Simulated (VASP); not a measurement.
# MoS₂: how does this run end? (energy difference of two geometries)

MoS₂, R3m (no. 160), 3 atoms in the cell. PBE, energy difference of two geometries; PAW potentials Mo_sv, S (PBE set).

INCAR:
```
ALGO = Damped ; EDIFF = 1E-6
EFERMI = MIDGAP ; ENCUT = 340
GGA = PE ; GGA_COMPAT = F
ISIF = 2 ; ISMEAR = 0
KPAR = 2 ; LASPH = T
LCHARG = F ; LREAL = F
LWAVE = F ; NELM = 67
PREC = Accurate ; SIGMA = 0.03
TIME = 2.0
```

KPOINTS:
```
Automatic mesh
0
Gamma
  8 8 8
  0 0 0
```

POSCAR:
```
MoS2
1.0
    1.5800000000      0.9122134253      6.1500000000
   -1.5800000000      0.9122134253      6.1500000000
    0.0000000000     -1.8244268506      6.1500000000
Mo S
1 2
Direct
    0.0000000000      0.0000000000      0.0000000000
    0.4170000000      0.4170000000      0.4170000000
    0.2500000000      0.2500000000      0.2500000000
```

Commands:
```
cat potpaw_PBE.64/Mo_sv/POTCAR potpaw_PBE.64/S/POTCAR > POTCAR
mpirun -np 2 vasp_std > vasp.out
```

## Answer

The electronic loop stops at its limit of 67 steps (NELM) without converging; the working input needs 14.

Cause: damping step far too long. TIME is the step of the damped minimisation (ALGO = Damped), which diverges if the step is too long.

Changes that mend it:
```
- ALGO = Damped
- TIME = 2.0
+ ALGO = Normal
```

The faulty run was also given a lower NELM, to keep it short.

Cost: 3 timed runs behind this (inputs of 3 atoms; 1 unconverged or failed) lasted 97 s to 71 min of wall time each, on 2 MPI ranks of Intel Xeon Platinum 8259CL (Skylake/Cascade Lake). Of these: PBE relaxation, 71 min. The hosts were shared with other jobs, which can slow a run.
